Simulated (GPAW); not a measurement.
Runs of GPAW 26.7.0 on MgSe. Symmetry: F-43m, No. 216, cubic system. Conventional cell: a = 5.938 Å, b = 5.938 Å, c = 5.938 Å, α = 90.00°, β = 90.00°, γ = 90.00°. Se (site symmetry -43m) is surrounded by 4 Mg at 2.57 Å. Around Mg (site symmetry -43m) lie 4 Se at 2.57 Å. The cell comes from a database or a generator and needn't be the stable form of this composition.

| task | level | potentials or basis | band path | band points | gap on the mesh (eV) | pressure (GPa) | V0 of scaled cells (Å³/atom) | B0 (GPa) |
| --- | --- | --- | --- | --- | --- | --- | --- | --- |
| band structure | LDA | the program's PAW data sets (release 1.2.1) made for this functional, pw | GXWKGLUWLK,UX | 100 | 2.41 | (a) | - | - |
| equation of state | PBEsol | PAW data sets generated in the run's folder for this functional, pw | - | - | - | - | 26.20 | (c) |
| band structure | PBEsol | PAW data sets generated in the run's folder for this functional, pw | GXWKGLUWLK,UX | 100 | 2.53 | 0.0 | - | - |
| equation of state | LDA | the program's PAW data sets (release 1.2.1) made for this functional, pw | - | - | - | - | 25.32 | 51 |
| single point | TB-mBJ | GPAW PAW data sets for LDA (gpaw-data 1.2.1), pw | - | - | (b) | - | - | - |

Alike in all rows: no spin polarisation; cell as given; k mesh 8 × 8 × 8; cutoff (eV) 800; smearing fermi-dirac 0.05 eV.

Estimate the missing entries.

(a) -1.6; (b) 4.03; (c) 48.

Caveats: a model potential gives levels but no total energy (some runs); the PAW data sets were made with another functional, which shifts forces and pressure a little (some runs).

A k mesh can miss the band edges, and the runs leave out spin-orbit coupling on Se.

Runs at the PBE level aren't shown here.

Wall time of the runs with 2 atoms in the input: LDA band structure, 62 s; PBEsol band structure, 65 s; TB-mBJ single point, 65 s; LDA equation of state, 1.8 min; PBEsol equation of state, 2.1 min. They ran on one thread of Intel Xeon Platinum 8488C (Sapphire Rapids). Each time covers all that its run computed. The hosts were shared with other jobs, which can slow a run.
